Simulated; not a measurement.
Eu₂PBr (R-3m); second moment reversed; no U.

```
CELL_PARAMETERS angstrom
2.19250 1.26584 7.30000
-2.19250 1.26584 7.30000
0.00000 -2.53168 7.30000
ATOMIC_POSITIONS crystal
Eu 0.23728 0.23728 0.23728
Eu 0.76272 0.76272 0.76272
P 0.50000 0.50000 0.50000
Br 0.00000 0.00000 0.00000
```

The source of the geometry is a structure as deposited in COD; atoms and cell stay fixed.

Settings: PBE, 9×9×9 k mesh, Fermi–Dirac smearing of 0.05 eV. PAW means the program on its default frozen-core files. Site moments are integrated in spheres about the atoms. Start moments (μB): Eu1 7, Eu2 -7.

Iteration by iteration:

| iteration | Harris–Foulkes energy less the last (meV) | density residual (eV) | M (μB) | ∫|m| (μB) |
| --- | --- | --- | --- | --- |
| 1 | -1450.571 | 1.4e+01 | 0.0000 | 13.5549 |
| 2 | -843.688 | 9.4e+00 | 0.0000 | 13.5626 |
| 3 | -56.136 | 2.1e+00 | 0.0003 | 13.8138 |
| 4 | -139.824 | 5.6e-01 | 0.0001 | 13.9054 |
| 5 | -5.702 | 1.2e-01 | 0.0002 | 14.0533 |
| 6 | 24.781 | 2.5e-02 | -0.0001 | 14.0567 |
| 7 | 8.101 | 7.3e-03 | 0.0007 | 14.0397 |
| 8 | 1.635 | 2.0e-03 | -0.0011 | 14.0205 |
| 9 | 1.673 | 8.4e-04 | 0.0016 | 14.0203 |
| 10 | 1.896 | 7.0e-05 | -0.0002 | 14.0204 |
| 11 | 0.005 | 2.7e-05 | 0.0000 | 14.0201 |
| 12 | 0.001 | 2.1e-06 | 0.0000 | 14.0198 |
| 13 | 0.000 | 1.4e-07 | 0.0000 | 14.0199 |
| 14 | 0.000 | 1.8e-08 | 0.0000 | 14.0199 |
| 15 | 0.000 | 3.0e-08 | 0.0001 | 14.0199 |

Site moments (μB): Eu1 6.77, Eu2 -6.77, P3 0.00, Br4 0.00. Cell moment 0.00 μB.

The program warned that a lower magnetic state may exist. Spin–orbit coupling is left out although heavy atoms are present. With open f shells a run can end in a state that isn't the lowest. The state reached may lie above the lowest one, so it isn't offered as the ground state. None of this fixes the real material's magnetic order: only patterns that fit the cell were computed, without spin fluctuations and on one mesh and smearing, with a functional that can overstate moments.

Time and hardware: the run behind this (4 atoms in its input) took 68 s (wall time) on 2 threads of Intel Xeon Platinum 8259CL (Skylake/Cascade Lake), with a peak memory of 0.9 GiB. Launch command: `dft run input.yaml --threads 2 --pin off --max-ram 6144MiB --backend cpu --events-out ev --progress --plain --runs-dir out`. The host was shared with other jobs. The program was a development build.
